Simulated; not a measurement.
All cells below were computed with r2SCAN (plane-wave PAW, no spin polarisation, atoms fixed as given).

Problem. Which of them gave these results: no gap, pressure -7.2 GPa, largest force 0.00 eV/Å, largest positive Bader charge +1.86 e?
A.
LuP (500 eV, 10×10×10 mesh on the cell that ran, as a rule the primitive one, fermi-dirac 0.1 eV)
```cif
data_structure
_symmetry_space_group_name_H-M 'Fm-3m'
_symmetry_Int_Tables_number 225
_cell_length_a 5.6886
_cell_length_b 5.6886
_cell_length_c 5.6886
_cell_angle_alpha 90.000
_cell_angle_beta 90.000
_cell_angle_gamma 90.000
_cell_volume 184.08
loop_
_atom_site_label
_atom_site_type_symbol
_atom_site_symmetry_multiplicity
_atom_site_Wyckoff_symbol
_atom_site_fract_x
_atom_site_fract_y
_atom_site_fract_z
_atom_site_occupancy
P1 P 4 b 0.50000 0.00000 0.00000 1
Lu1 Lu 4 a 0.00000 0.00000 0.00000 1
```
B.
CaGe2Au2 (500 eV, 8×8×8 mesh on the cell that ran, as a rule the primitive one, gaussian 0.1164 eV)
```
Ca Au Ge
1.0
     0.00000    4.48286    0.00000
     4.48286    0.00000    0.00000
     2.24143    2.24143   -5.17604
Ca Au Ge
1 2 2
Direct
  0.00000 0.00000 0.00000
  0.75000 0.25000 0.50000
  0.25000 0.75000 0.50000
  0.37900 0.37900 0.24200
  0.62100 0.62100 0.75800
```
C.
LiSI (500 eV, 4×4×9 mesh on the cell that ran, as a rule the primitive one, fermi-dirac 0.1 eV)
```
Li S I
1.0
     4.97600    8.61869    0.00000
    -4.97600    8.61869    0.00000
     0.00000    0.00000    3.87347
Li S I
3 3 3
Cartesian
  2.2342 10.1614 1.9367
  -2.2691 10.2218 1.9367
  0.0348 14.0916 1.9367
  0.0000 3.1717 1.9367
  -2.2292 7.0329 1.9367
  2.2292 7.0329 1.9367
  -2.3089 12.9108 0.0000
  2.3835 12.7815 0.0000
  -0.0746 8.7824 0.0000
```

Solution. A. The others gave LiSI: no gap, -3.7 GPa; CaGe2Au2: no gap, -1.0 GPa.

Origins: LuP, a known structure type with other elements, at an estimated volume; LiSI, a known structure type with other elements, at an estimated volume; CaGe2Au2, a database entry at a rescaled volume. Caveats for one or more cells: many states at the Fermi level without spin polarisation, so a magnetic state may lie lower.

Timing: 3 timed runs behind this (inputs of 2 to 9 atoms) needed 18 s to 2 min of wall time each, on one thread of Arm Neoverse V2 (where recorded). Some hosts were shared with other jobs. The program was a development build.
